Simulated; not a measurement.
**From barrier to diffusion: F in InP**

The calculation used DFT PBEsol, scalar-relativistic, plane waves, PAW. (420 eV cutoff, 2×2×2 k-mesh, Gaussian smearing of 0.02 eV, no spin polarisation)

Host crystal, relaxed:

```
In P
1.0
     4.14869    0.00000    0.00000
    -2.07434    3.59287    0.00000
     0.00000    0.00000    6.81099
In P
2 2
Direct
  0.66667 0.33333 0.50022
  0.33333 0.66667 0.00022
  0.66667 0.33333 0.87478
  0.33333 0.66667 0.37478
```

In a supercell of 32 host sites with charge -1, interstitial F hops to an equivalent place, moving 3.41 Å. Climbing-image nudged elastic band at fixed cell; the order of the saddle wasn't checked, and the small cell leaves errors of about a tenth of an eV.

| image | path (Å) | E − E(0) (eV) |
| --- | --- | --- |
| 0 | 0.00 | 0.000 |
| 1 | 0.56 | 0.267 |
| 2 | 1.13 | 0.850 |
| 3 | 1.69 | 1.150 |
| 4 | 2.31 | 0.849 |
| 5 | 2.93 | 0.293 |
| 6 | 3.55 | 0.000 |

Problem. What are the barriers forward and back, and what attempt frequency does the shape suggest?

Solution. Forward 1.15 eV, back 1.15 eV, the ends being level. For a sinusoidal profile E_b sin²(πx/l), with the F atom alone moving, ν = (1/l)√(E_b/2m) = 5.0×10¹² s⁻¹, within an order of magnitude of the customary 10¹³ s⁻¹; a true prefactor needs the vibrations at the minimum and at the saddle.

Problem. With ν = 10¹³ s⁻¹, give the forward jump rate along this one path, the wait 1/k for that jump, the diffusivity D ≈ l²k and the distance √(Dt) covered in an hour at 300, 600 and 1000 K, taking the host as solid throughout.

Solution. k = ν exp(−E_b/k_BT):
```json
{"T (K)": "300", "k (1/s)": "4.8×10⁻⁷", "wait (s)": "2.1×10⁶", "D (cm²/s)": "5.6×10⁻²²", "√(Dt) in 1 h (nm)": "0.014"}
{"T (K)": "600", "k (1/s)": "2198", "wait (s)": "4.5×10⁻⁴", "D (cm²/s)": "2.5×10⁻¹²", "√(Dt) in 1 h (nm)": "958"}
{"T (K)": "1000", "k (1/s)": "1.6×10⁷", "wait (s)": "6.2×10⁻⁸", "D (cm²/s)": "1.9×10⁻⁸", "√(Dt) in 1 h (nm)": "8.2×10⁴"}
```

D = l²k holds for six equivalent jumps in three dimensions (z l²k/6) and is a scale otherwise. Long-range transport needs a connected net of such jumps, and traps slow it. D is that of an interstitial already there. An error of 0.1 eV in the barrier changes k by a factor of 48 at 300 K and 3.2 at 1000 K.

Cost: 1 run of about 29 core-minutes, on Intel Xeon 6975P-C (Granite Rapids) (shared hosts).